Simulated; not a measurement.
Band structure of Na₃N

```
Na N
1.0
     4.74596    0.00000    0.00000
     0.00000    4.74596    0.00000
     0.00000    0.00000    4.74596
Na N
3 1
Direct
  0.50000 0.00000 0.00000
  0.00000 0.00000 0.50000
  0.00000 0.50000 0.00000
  0.00000 0.00000 0.00000
```

Atoms are numbered in the order listed.

The conventional cell has a = 4.746 Å, b = 4.746 Å, c = 4.746 Å, α = 90.00°, β = 90.00°, γ = 90.00°. Na (atom 1) has 2 N at 2.37 Å as nearest neighbours. N (atom 4) has 6 Na at 2.37 Å as nearest neighbours.

The cell is the one relaxed in the Materials Project (mp-2639), not relaxed further here; entries there can be hypothetical.

Level of theory: DFT, r2SCAN, all-electron LAPW, scalar-relativistic.

Sampling and basis: a Γ-centred 8×8×8 k mesh, Fermi–Dirac smearing of 0.03 eV, basis error target 1 meV/atom, no spin polarisation.

Points in fractions of the reciprocal vectors of this cell: Γ (0, 0, 0), X (0, 0.5, 0), M (0.5, 0.5, 0), R (0.5, 0.5, 0.5). The path joins them by straight lines in the order Γ–X–M–Γ–R–X–R–M; legs that retrace an earlier one aren't tabulated. Energies are in eV from the Fermi level.

**Question.** Metal or insulator at this level of theory?

**Answer.** No gap opens: metallic or semimetallic.

**Question.** Tabulate bands 14 to 19, counted from the lowest band of the run, along the path.

**Answer.** 
| k (1/Å) | point | band 14 | band 15 | band 16 | band 17 | band 18 | band 19 |
| --- | --- | --- | --- | --- | --- | --- | --- |
| 0.00 | Γ | -11.88 | -0.61 | -0.23 | -0.23 | -0.23 | 5.40 |
| 0.17 |  | -11.87 | -0.84 | -0.22 | -0.22 | 0.05 | 4.77 |
| 0.33 |  | -11.83 | -1.16 | -0.19 | -0.19 | 0.53 | 3.77 |
| 0.50 |  | -11.80 | -1.39 | -0.16 | -0.16 | 1.12 | 2.79 |
| 0.66 | X | -11.78 | -1.48 | -0.15 | -0.15 | 1.71 | 2.07 |
| 0.83 |  | -11.77 | -1.42 | -0.32 | -0.14 | 1.95 | 2.04 |
| 0.99 |  | -11.74 | -1.26 | -0.64 | -0.12 | 1.91 | 2.52 |
| 1.16 |  | -11.71 | -1.08 | -0.90 | -0.10 | 1.72 | 3.20 |
| 1.32 | M | -11.69 | -1.00 | -1.00 | -0.09 | 1.62 | 3.67 |
| 1.56 |  | -11.72 | -1.07 | -0.89 | -0.11 | 1.71 | 3.20 |
| 1.79 |  | -11.79 | -1.11 | -0.63 | -0.15 | 1.14 | 3.79 |
| 2.03 |  | -11.85 | -0.92 | -0.35 | -0.21 | 0.31 | 4.75 |
| 2.26 | Γ | -11.88 | -0.61 | -0.23 | -0.23 | -0.23 | 5.40 |
| 2.55 |  | -11.84 | -0.95 | -0.33 | -0.33 | 0.52 | 4.76 |
| 2.83 |  | -11.74 | -1.01 | -0.54 | -0.54 | 1.51 | 3.99 |
| 3.12 |  | -11.65 | -0.82 | -0.69 | -0.69 | 2.19 | 3.32 |
| 3.41 | R | -11.61 | -0.73 | -0.73 | -0.73 | 3.04 | 3.04 |
| 3.64 |  | -11.63 | -0.82 | -0.72 | -0.65 | 2.34 | 3.18 |
| 3.87 |  | -11.70 | -1.09 | -0.62 | -0.45 | 2.00 | 2.96 |
| 4.11 |  | -11.76 | -1.36 | -0.36 | -0.24 | 2.02 | 2.16 |
| 4.34 | X | -11.78 | -1.48 | -0.15 | -0.15 | 1.71 | 2.07 |
| 5.28 | R | -11.61 | -0.73 | -0.73 | -0.73 | 3.04 | 3.04 |
| 5.44 |  | -11.62 | -0.77 | -0.77 | -0.64 | 2.52 | 3.14 |
| 5.61 |  | -11.65 | -0.87 | -0.87 | -0.43 | 2.02 | 3.36 |
| 5.78 |  | -11.68 | -0.96 | -0.96 | -0.20 | 1.72 | 3.58 |
| 5.94 | M | -11.69 | -1.00 | -1.00 | -0.09 | 1.62 | 3.67 |

Cost: the run behind this (4 atoms in its input) needed 32 s of wall time on one thread (processor not recorded). Command: `dft run input.yaml --threads 1 --pin off --max-ram 4096MiB --backend cpu --events-out ev --progress --plain --runs-dir out`. The program was a development build.
